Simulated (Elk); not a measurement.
# Eigenvalues along a path: LiHg

```
CELL_PARAMETERS angstrom
3.28700 0.00000 0.00000
0.00000 3.28700 0.00000
0.00000 0.00000 3.28700
ATOMIC_POSITIONS crystal
Li 0.00000 0.00000 0.00000
Hg 0.50000 0.50000 0.50000
```

The cell is entry 9008816 of the Crystallography Open Database, unrelaxed.

Computed with Elk 11.2.3 (with local patches); functional PBE, scalar-relativistic. Settings: a Γ-centred 10×10×10 k mesh, Fermi–Dirac smearing of 0.054 eV, R·Kmax = 7.5, lmax = 8, sphere radii Li 1.89, Hg 2.95 bohr, no spin polarisation. Methods: all-electron APW+lo with Dirac cores.

Spin–orbit coupling is left out of the bands (the Dirac cores keep it), which matters for the heavy atoms. Elk's basis wasn't converged run by run.

Path points, in fractions of the reciprocal vectors: Γ (0.000, 0.000, 0.000), X (0.000, 0.500, 0.000), M (0.500, 0.500, 0.000), R (0.500, 0.500, 0.500). The distance column jumps between branches of the path. Levels in eV from the Fermi level; bands 5 to 16, counted from the lowest band of the run. The gap is zero.

```
# k(1/Å) point b5 b6 b7 b8 b9 b10 b11 b12 b13 b14 b15 b16
0.000 Γ -8.25 -7.98 -7.98 -6.79 -6.79 -6.79 5.15 5.15 5.15 10.28 10.28 11.32
0.159 - -8.17 -7.97 -7.92 -6.82 -6.82 -6.79 4.43 5.30 5.30 10.28 10.77 11.62
0.319 - -8.06 -7.94 -7.61 -6.90 -6.90 -6.78 2.93 5.73 5.73 10.28 10.90 13.10
0.478 - -8.00 -7.91 -7.01 -7.01 -7.01 -6.77 1.28 6.42 6.42 10.27 10.82 14.40
0.637 - -7.95 -7.88 -7.12 -7.12 -6.76 -6.19 -0.33 7.33 7.33 10.26 10.73 12.76
0.796 - -7.92 -7.86 -7.19 -7.19 -6.75 -5.24 -1.76 8.42 8.42 10.25 10.67 11.21
0.956 X -7.91 -7.85 -7.22 -7.22 -6.75 -4.64 -2.52 9.42 9.42 10.06 10.06 10.25
1.115 - -7.86 -7.78 -7.28 -7.22 -6.77 -4.60 -2.42 7.85 8.82 9.59 10.08 11.51
1.274 - -7.82 -7.50 -7.42 -7.20 -6.85 -4.45 -2.16 5.76 7.65 10.08 10.12 12.43
1.434 - -7.78 -7.60 -7.18 -7.10 -6.94 -4.15 -1.81 3.72 6.69 10.18 10.84 12.63
1.593 - -7.76 -7.73 -7.15 -7.04 -6.71 -3.61 -1.45 1.82 5.96 10.25 11.80 12.59
1.752 - -7.87 -7.70 -7.14 -7.11 -6.43 -2.74 -1.19 0.10 5.49 10.31 12.50 12.50
1.912 M -7.91 -7.68 -7.13 -7.13 -6.34 -1.84 -1.09 -1.09 5.33 10.33 12.46 12.46
2.071 - -7.87 -7.70 -7.12 -7.12 -6.43 -2.84 -0.91 -0.09 5.50 10.28 12.42 12.58
2.230 - -7.76 -7.73 -7.10 -7.09 -6.66 -4.07 -0.42 1.09 6.05 9.87 12.32 12.43
2.389 - -7.78 -7.59 -7.06 -7.04 -6.96 -5.18 0.32 2.04 7.06 8.93 12.24 12.77
2.548 - -7.84 -7.40 -7.26 -7.01 -6.98 -6.14 1.22 2.78 7.85 8.42 12.27 13.60
2.707 - -7.91 -7.53 -7.26 -6.95 -6.91 -6.87 2.24 3.43 6.85 9.74 12.59 14.38
2.866 - -7.97 -7.74 -7.59 -6.96 -6.88 -6.86 3.31 4.07 6.05 10.42 12.53 12.87
3.025 - -8.07 -7.91 -7.89 -6.86 -6.82 -6.81 4.33 4.68 5.48 10.51 11.38 11.75
3.184 - -8.23 -7.97 -7.97 -6.80 -6.79 -6.79 5.04 5.09 5.19 10.33 10.42 11.36
3.263 Γ -8.25 -7.98 -7.98 -6.79 -6.79 -6.79 5.15 5.15 5.15 10.28 10.28 11.32
3.342 - -8.23 -7.97 -7.97 -6.79 -6.79 -6.79 5.09 5.09 5.14 10.37 10.37 11.36
3.500 - -8.05 -7.91 -7.91 -6.84 -6.83 -6.83 4.68 4.68 5.05 11.04 11.04 11.62
3.657 - -7.81 -7.81 -7.70 -6.90 -6.90 -6.90 4.09 4.09 4.87 11.89 12.15 12.15
3.815 - -7.65 -7.65 -7.30 -7.01 -7.01 -6.85 3.48 3.48 4.62 11.66 13.01 13.01
3.973 - -7.46 -7.46 -7.29 -7.13 -7.13 -6.24 2.97 2.97 4.32 10.88 11.38 11.38
4.130 - -7.41 -7.36 -7.36 -7.15 -7.15 -5.31 2.58 2.58 4.00 9.77 9.77 10.01
4.288 - -7.54 -7.49 -7.49 -6.94 -6.94 -4.17 2.34 2.34 3.66 8.33 8.33 9.26
4.446 - -7.67 -7.64 -7.64 -6.70 -6.70 -2.85 2.24 2.24 3.36 7.09 7.09 8.60
4.603 - -7.77 -7.76 -7.76 -6.50 -6.50 -1.38 2.26 2.26 3.08 6.09 6.09 7.53
4.761 - -7.84 -7.84 -7.84 -6.37 -6.37 0.12 2.35 2.35 2.77 5.40 5.40 5.92
4.919 R -7.87 -7.87 -7.87 -6.32 -6.32 1.07 2.40 2.40 2.40 5.14 5.14 5.14
5.078 - -7.85 -7.84 -7.82 -6.39 -6.34 0.16 1.93 2.59 2.92 5.20 5.69 5.82
5.237 - -7.80 -7.78 -7.71 -6.58 -6.43 -1.17 1.04 3.13 3.39 5.37 6.76 7.52
5.396 - -7.71 -7.69 -7.53 -6.85 -6.57 -2.35 0.14 3.82 3.96 5.66 7.70 9.69
5.555 - -7.61 -7.58 -7.35 -7.14 -6.79 -3.28 -0.68 4.39 4.99 6.08 8.33 11.03
5.714 - -7.49 -7.46 -7.40 -7.25 -6.99 -3.93 -1.37 5.16 6.17 6.65 8.83 12.49
5.873 - -7.61 -7.49 -7.38 -7.35 -6.91 -4.33 -1.92 6.18 7.39 7.40 9.31 13.59
6.032 - -7.76 -7.74 -7.28 -7.27 -6.81 -4.54 -2.30 7.47 8.34 8.53 9.74 12.48
6.191 - -7.89 -7.84 -7.23 -7.23 -6.75 -4.63 -2.49 8.95 9.30 9.49 10.02 10.88
6.270 X -7.91 -7.85 -7.22 -7.22 -6.75 -4.64 -2.52 9.42 9.42 10.06 10.06 10.25
7.622 R -7.87 -7.87 -7.87 -6.32 -6.32 1.07 2.40 2.40 2.40 5.14 5.14 5.14
7.769 - -7.87 -7.83 -7.83 -6.40 -6.32 0.38 2.00 2.00 3.39 5.16 5.66 5.66
7.916 - -7.87 -7.73 -7.73 -6.63 -6.32 -0.46 1.21 1.21 5.07 5.19 6.78 6.78
8.063 - -7.88 -7.57 -7.57 -6.94 -6.33 -1.07 0.41 0.41 5.23 7.01 8.13 8.13
8.210 - -7.89 -7.40 -7.40 -7.26 -6.33 -1.47 -0.28 -0.28 5.27 9.11 9.54 9.59
8.357 - -7.90 -7.52 -7.24 -7.24 -6.34 -1.71 -0.78 -0.78 5.31 9.99 11.07 11.07
8.504 - -7.91 -7.67 -7.14 -7.14 -6.34 -1.82 -1.05 -1.05 5.33 10.29 12.25 12.25
8.578 M -7.91 -7.68 -7.13 -7.13 -6.34 -1.84 -1.09 -1.09 5.33 10.33 12.46 12.46
```

Cost: the Elk run behind this (2 atoms in its input) took 21 s (wall time) on one thread of Arm Neoverse V2. Command: `OMP_NUM_THREADS=1 elk`. The host was shared, so the time is rough.
